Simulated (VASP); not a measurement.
# NiHg (P4/mmm) in VASP: further runs, part 2 of 3

VASP 6.6.1. Earlier steps stand in the parts before.

### Step 4. Single point, PBEsol, collinear spin, ferromagnetic start

INCAR

```
PREC = Accurate
ENCUT = 550
EDIFF = 1E-6
ISMEAR = 1
SIGMA = 0.2
LREAL = False
LASPH = True
NELM = 100
ALGO = Normal
ISIF = 2
LWAVE = False
LCHARG = False
ISPIN = 2
MAGMOM = 0 1
LORBIT = 11
LMAXMIX = 4
GGA = PS
ADDGRID = False
```

KPOINTS

```
regular mesh
0
Gamma
  4 4 4
```

POSCAR

```
NiHg
1.0
    2.9839906166      0.0000000000      0.0000000000
    0.0000000000      2.9839906166      0.0000000000
    0.0000000000      0.0000000000      3.1400000000
Hg Ni
1 1
Direct
    0.0000000000      0.0000000000      0.0000000000
    0.5000000000      0.5000000000      0.5000000000
```

Potentials or basis: VASP PAW PBE potentials, release 64 (Hg, Ni).

Command:

```
> cat potpaw_PBE.64/Hg/POTCAR potpaw_PBE.64/Ni/POTCAR > POTCAR
> mpirun -np 1 vasp_std > vasp.out
```

OUTCAR:

```text
PREC = Accurate
   ENCUT = 550
   EDIFF = 1E-6
   ISMEAR = 1
   LREAL = False
   LASPH = True
   NELM = 100
   ISIF = 2
   ISPIN = 2
   LORBIT = 11
   GGA = PS

 Found     18 irreducible k-points:

 Following reciprocal coordinates:
            Coordinates               Weight
  0.000000  0.000000  0.000000      1.000000
  0.250000  0.000000  0.000000      4.000000
  0.500000  0.000000  0.000000      2.000000
  0.250000  0.250000  0.000000      4.000000
  0.500000  0.250000  0.000000      4.000000
  0.500000  0.500000  0.000000      1.000000
   k-points           NKPTS =     18   k-points in BZ     NKDIM =     18   number of bands    NBANDS=     16
   number of dos      NEDOS =    301   number of ions     NIONS =      2
   total plane-waves  NPLWV =  13824
   dimension x,y,z NGX =    24 NGY =   24 NGZ =   24
   dimension x,y,z NGXF=    48 NGYF=   48 NGZF=   48
   ions per type =               1   1
   NGX,Y,Z   is equivalent  to a cutoff of  13.37, 13.37, 12.71 a.u.
   NGXF,Y,Z  is equivalent  to a cutoff of  26.74, 26.74, 25.41 a.u.
 SYSTEM =  unknown system
   PREC   = accura    normal or accurate (medium, high low for compatibility)
   ISTART =      0    job   : 0-new  1-cont  2-samecut
   ICHARG =      2    charge: 1-file 2-atom 10-const
   ISPIN  =      2    spin polarized calculation?
   LNONCOLLINEAR =      F non collinear calculations
   LSORBIT =      F    spin-orbit coupling
   LASPH  =      T    aspherical Exc in radial PAW
   ENCUT  =  550.0 eV  40.42 Ry    6.36 a.u.   5.71  5.71  6.00*2*pi/ulx,y,z
   NELM   =    100;   NELMIN=  2; NELMDL= -5     # of ELM steps
   EDIFF  = 0.1E-05   stopping-criterion for ELM
   LREAL  =      F    real-space projection
   EDIFFG = 0.1E-04   stopping-criterion for IOM
   NSW    =      0    number of steps for IOM
   IBRION =     -1    ionic relax: 0-MD 1-quasi-New 2-CG
   NFREE  =      0    steps in history (QN), initial steepest desc. (CG)
   ISIF   =      2    stress and relaxation
   ISYM   =      2    0-nonsym 1-usesym 2-fastsym
   POTIM  = 0.5000    time-step for ionic-motion
   TEBEG  =    0.0;   TEEND  =   0.0 temperature during run
   PSTRESS=    0.0 pullay stress
   NELECT =      22.0000    total number of electrons
   NUPDOWN=      -1.0000    fix difference up-down
   EMIN   =  10.00;   EMAX   =-10.00  energy-range for DOS
   EFERMI =   0.00;   METHOD = LEGACY
   ISMEAR =     1;   SIGMA  =   0.20  broadening in eV -4-tet -1-fermi 0-gaus
[... 32 lines left out ...]
  free energy    TOTEN  =        -6.46166410 eV

  energy without entropy =       -6.46407777  energy(sigma->0) =       -6.46246866

 E-fermi :   6.9735     XC(G=0): -13.1045

 val. band max:        6.8050400640   @ k =   0.5000   0.2500   0.0000
 cond. band min:       7.0592123810   @ k =   0.2500   0.2500   0.5000
 fundamental gap:      0.2541723170
 Fermi energy:         6.9734728941

 spin component 1

 k-point     1 :       0.0000    0.0000    0.0000
  band No.  band energies     occupation
      1      -4.0702      1.00000
      2      -2.1166      1.00000
      3      -1.9932      1.00000
      4      -0.0885      1.00000
      5      -0.0885      1.00000
      6       0.0925      1.00000
[... 91 lines left out ...]
      3      -0.9614      1.00000
      4      -0.9614      1.00000
      5       1.0081      1.00000
      6       3.7956      1.00000
[... 8 lines left out ...]
     15      20.3920      0.00000
     16      20.4601      0.00000

 [... further k-points ...]

 spin component 2

 k-point     1 :       0.0000    0.0000    0.0000
  band No.  band energies     occupation
      1      -4.0702      1.00000
      2      -2.1166      1.00000
      3      -1.9932      1.00000
      4      -0.0886      1.00000
      5      -0.0886      1.00000
      6       0.0925      1.00000
[... 91 lines left out ...]
      3      -0.9614      1.00000
      4      -0.9614      1.00000
      5       1.0081      1.00000
      6       3.7957      1.00000
[... 8 lines left out ...]
     15      20.3921      0.00000
     16      20.4600      0.00000

 [... further k-points ...]
[... 5 lines left out ...]
  --------------------------------------------------------------------------------------
  -------------------------------------------------------------------------------------
  Total        2.0060387      2.0060387      1.1937425      0.0000000      0.0000000      0.0000000
  in kB      114.9543307    114.9543307     68.4063933      0.0000000      0.0000000      0.0000000
  external PRESSURE =      99.4383515 kB  Pullay stress =       0.0000000 kB

 VOLUME and BASIS-vectors are now :
 -----------------------------------------------------------------------------
  energy-cutoff  :      550.00
  volume of cell :       27.96
      direct lattice vectors                 reciprocal lattice vectors
     2.983990617  0.000000000  0.000000000     0.335121697  0.000000000  0.000000000
     0.000000000  2.983990617  0.000000000     0.000000000  0.335121697  0.000000000
     0.000000000  0.000000000  3.140000000     0.000000000  0.000000000  0.318471338

 POSITION                                       TOTAL-FORCE (eV/Angst)
 -----------------------------------------------------------------------------------
      0.00000      0.00000      0.00000         0.000000      0.000000      0.000000
      1.49200      1.49200      1.57000         0.000000      0.000000      0.000000
 -----------------------------------------------------------------------------------
    total drift:                                0.000000      0.000000     -0.000000

  FREE ENERGIE OF THE ION-ELECTRON SYSTEM (eV)
  ---------------------------------------------------
  free  energy   TOTEN  =        -6.4616641020 eV

  energy  without entropy=       -6.4640777657  energy(sigma->0) =       -6.46246866

 total charge

# of ion       s       p       d       tot
------------------------------------------
    1        0.798   0.625   9.291  10.715
    2        0.386   0.394   8.506   9.287
--------------------------------------------------
tot          1.185   1.020  17.797  20.002

 magnetization (x)

# of ion       s       p       d       tot
------------------------------------------
    1       -0.000  -0.000  -0.000  -0.000
    2        0.000   0.000   0.000   0.000
--------------------------------------------------
tot          0.000  -0.000   0.000   0.000
```

OSZICAR:

```text
N       E                     dE             d eps       ncg     rms          rms(c)
DAV:   1     0.136020208232E+03    0.13602E+03   -0.11849E+04  1184   0.175E+03
DAV:   2    -0.344837765606E+01   -0.13947E+03   -0.13297E+03  1176   0.325E+02
DAV:   3    -0.693996929888E+01   -0.34916E+01   -0.34722E+01  1312   0.650E+01
DAV:   4    -0.695967252694E+01   -0.19703E-01   -0.19701E-01  1544   0.441E+00
DAV:   5    -0.695996087444E+01   -0.28835E-03   -0.28834E-03  1296   0.505E-01    0.137E+01
DAV:   6    -0.680728163402E+01    0.15268E+00   -0.37170E+00  1224   0.313E+01    0.687E+00
DAV:   7    -0.657197818163E+01    0.23530E+00   -0.23176E+00  1224   0.318E+01    0.806E+00
DAV:   8    -0.646944595878E+01    0.10253E+00   -0.27490E-01  1320   0.792E+00    0.266E+00
DAV:   9    -0.646144628377E+01    0.79997E-02   -0.34322E-02  1584   0.308E+00    0.598E-01
DAV:  10    -0.646164543692E+01   -0.19915E-03   -0.12003E-03  1440   0.420E-01    0.162E-01
DAV:  11    -0.646166178678E+01   -0.16350E-04   -0.14716E-04  1632   0.187E-01    0.546E-02
DAV:  12    -0.646166466418E+01   -0.28774E-05   -0.17504E-05  1568   0.580E-02    0.248E-02
DAV:  13    -0.646166410205E+01    0.56213E-06   -0.15197E-06  1064   0.211E-02
   1 F= -.64616641E+01 E0= -.64624687E+01  d E =0.241366E-02  mag=     0.0005
```

Run time: 14 s. Hardware: 1 thread of Intel Xeon Platinum 8259CL at 2.50GHz (Skylake/Cascade Lake), shared host; peak memory 0.16 GiB.

The run converged, but some of its settings lie outside the range that counts as converged, so its numbers aren't taken as properties of the crystal.

Results:

```
Free energy                                           : -6.4617 eV
Pressure                                              : 9.9 GPa
Band gap on the k mesh                                : none (metal or under the smearing width)
Net moment                                            : 0.00 μB per cell
Valence electrons inside the program's atomic spheres : Hg 10.71; Ni 9.29
```

Caveat: the k mesh is coarse (spacing up to 0.53 Å⁻¹), so the values aren't converged; the PAW data sets were made with another functional, which shifts forces and pressure a little.

### Step 5. Single point, PBEsol, collinear spin, ferromagnetic start

Changes to INCAR since step 4:

```diff
@@ -1,3 +1,3 @@
 PREC = Accurate
-ENCUT = 550
+ENCUT = 250
 EDIFF = 1E-6
```

KPOINTS

```
regular mesh
0
Gamma
  7 7 6
```

POSCAR is that of step 4.

Command:

```
> cat potpaw_PBE.64/Hg/POTCAR potpaw_PBE.64/Ni/POTCAR > POTCAR
> mpirun -np 1 vasp_std > vasp.out
```

Wall time 10 s (1 thread of Intel Xeon Platinum 8259CL at 2.50GHz (Skylake/Cascade Lake), shared host); peak memory 0.12 GiB.

The run converged, but a check on its numbers failed (symmetry, net force, bounds or a known fault of this set-up), so they aren't taken as properties of the crystal.

Caveat: the cutoff lies under the usual one of these potentials, so the numbers hold a large basis-set error; the PAW data sets were made with another functional, which shifts forces and pressure a little.

(Continued in part 3 of 3.)
